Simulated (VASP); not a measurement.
A run of VASP 6.6.1 is set up as follows.

File INCAR:

```
ALGO = Normal
EDIFF = 1E-7
EDIFFG = -0.005
ENCUT = 600
GGA = PE
IBRION = 2
ISIF = 3
ISMEAR = 0
LASPH = T
LCHARG = F
LREAL = F
LWAVE = F
NELM = 100
NSW = 100
PREC = Accurate
SIGMA = 0.02
```

File KPOINTS:

```
k-points
0
Gamma
  8 8 8
```

POSCAR

```
CsH
1.0
    0.0000000000      3.1880000000      3.1880000000
    3.1880000000      0.0000000000      3.1880000000
    3.1880000000      3.1880000000      0.0000000000
Cs H
1 1
Direct
    0.0000000000      0.0000000000      0.0000000000
    0.5000000000      0.5000000000      0.5000000000
```

Potentials or basis: VASP PAW PBE potentials, release 64 (Cs_sv, H).

Launch:

```sh
$ cat potpaw_PBE.64/Cs_sv/POTCAR potpaw_PBE.64/H/POTCAR > POTCAR
$ mpirun -np 1 vasp_std > vasp.out
```

Q: Predict the space group after relaxing (to 0.05 Å).

A: Fm-3m (No. 225).

Q: Predict the relaxed cell.

A: a = 4.555 Å, b = 4.555 Å, c = 4.555 Å, α = 60.00°, β = 60.00°, γ = 60.00°.

Step by step:
| step | energy change (eV) | largest force (eV/Å) | pressure (GPa) | volume (Å³) |
| --- | --- | --- | --- | --- |
| 1 | 0.0000 | 0.0000 | 0.30 | 64.80 |
| 2 | -0.0009 | 0.0000 | 0.21 | 65.37 |
| 3 | -0.0018 | 0.0000 | -0.04 | 67.11 |
| 4 | -0.0019 | 0.0000 | 0.00 | 66.84 |

 Zero-point motion and thermal expansion aren't in these numbers.

Run time: the PBE cell relaxation behind this (2 atoms in its input) took 44 s of wall time on one MPI rank of Intel Xeon Platinum 8259CL (Skylake/Cascade Lake). The host was shared with other jobs.
